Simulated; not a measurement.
## Ti6Ge5: a ladder of calculations

Cell of run 1: a refined structure from the COD.

```cif
data_Ti6Ge5
_symmetry_space_group_name_H-M 'Ibam'
_symmetry_Int_Tables_number 72
_cell_length_a 7.9540
_cell_length_b 16.9150
_cell_length_c 5.2330
_cell_angle_alpha 90.000
_cell_angle_beta 90.000
_cell_angle_gamma 90.000
loop_
_atom_site_label
_atom_site_type_symbol
_atom_site_symmetry_multiplicity
_atom_site_Wyckoff_symbol
_atom_site_fract_x
_atom_site_fract_y
_atom_site_fract_z
Ti1 Ti 8 j 0.1149 0.1413 0.0000
Ti5 Ti 8 j 0.2424 0.4375 0.0000
Ti9 Ti 8 g 0.5000 0.8086 0.2500
Ge13 Ge 8 j 0.2993 0.2890 0.0000
Ge17 Ge 8 j 0.4041 0.0679 0.0000
Ge21 Ge 4 a 0.0000 0.0000 0.7500
```

One atom of each set is listed; the run and its k-mesh use a cell of 22 atoms with edges of 9.71, 9.71, 9.71 Å.

Relaxed positions (PBE, cell held):

Ti1 (0.1126, 0.1417, 0.0000)
Ti5 (0.2423, 0.4369, 0.0000)
Ti9 (0.5000, 0.8085, 0.2500)
Ge13 (0.2992, 0.2889, 0.0000)
Ge17 (0.4025, 0.0679, 0.0000)
Ge21 (0.0000, 0.0000, 0.7500)

All runs are DFT with the program (plane waves and PAW, scalar-relativistic unless spin–orbit coupling is named, Γ-centred meshes, Fermi–Dirac smearing where given) in this cell.

Run 1: PBE, atoms as given; 420 eV, 8×8×8 k-points, smearing 0.02 eV.
Run 2: PBE, atoms relaxed; 420 eV, 8×8×8 k-points, smearing 0.05 eV.
Run 3: r2SCAN, at the relaxed atoms; 500 eV, 8×8×8 k-points, smearing 0.05 eV.

```
run  Ti1 V_zz (η)  Ti9 V_zz (η)  Ge13 V_zz (η)  Ge17 V_zz (η)  Ge21 V_zz (η)
  1   2.02 (0.54)  -3.03 (0.85)  -11.11 (0.55)  -11.21 (0.18)  -10.04 (0.89)
  2             ?             ?              ?              ?              ?
  3   2.03 (0.58)  -3.01 (0.91)  -11.71 (0.59)  -11.56 (0.12)  -10.54 (0.95)
```

V_zz in 10²¹ V/m²; 5 of the 6 sets of like atoms are followed.

Q: Estimate the row of run 2.

A: Ti1: 2.03 (0.52); Ti9: -2.99 (0.92); Ge13: -11.17 (0.58); Ge17: -11.11 (0.13); Ge21: -9.92 (0.92). It lies nearest to run 1, from whose tensors on these sites it differs by 0.37 at most (largest principal value of the difference, on Ge17). Taken one at a time, the functional (r2SCAN with its higher cutoff) moves the tensors on these sites by up to 0.80 (largest principal value of the change, on Ge21), the positions of the atoms (as given or relaxed) by 0.37 (Ge17).

In runs 1, 2, 3 there is no gap above 0.1 eV, so the gradients can move by 10 % or more with the k-mesh.

Cost: 3 timed runs behind this (inputs of 22 atoms) needed 2.8 to 6.7 min of wall time each, on 4 threads of Arm Neoverse V1 or Arm Neoverse V2. Launch command: `dft run input.yaml --threads 4 --pin off --max-ram 8192MiB --backend cpu --events-out ev --progress --plain --runs-dir out`. The hosts were shared, so the times are rough. The program was a development build.
